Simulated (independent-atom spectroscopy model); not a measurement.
**HgPS₃: microprobe k-ratios**

Material: HgPS₃, density 4.842 g/cm³ (from a cell in the Crystallography Open Database). k-ratios are calculated against notional pure-element standards by Monte Carlo with 8000 tracks; absorption is included, secondary fluorescence is not, and H to Be give no line.

Beam 20 keV at normal incidence, take-off angle 52.5°.

| line | mass share (%) | k-ratio | k / mass fraction | escaping fraction | mean depth (nm) |
| --- | --- | --- | --- | --- | --- |
| Hg Mα | 61.2 | 0.544 | 0.89 | 0.74 | 580 |
| P Kα | 9.5 | 0.0910 | 0.96 | 0.75 | 590 |
| S Kα | 29.4 | 0.278 | 0.95 | 0.73 | 580 |

Run: 0.55 s of CPU time on 1 thread of Intel(R) Xeon(R) Processor @ 2.60GHz (shared host), peak memory 0.87 GiB. The time includes the standards where they had not yet been cached.
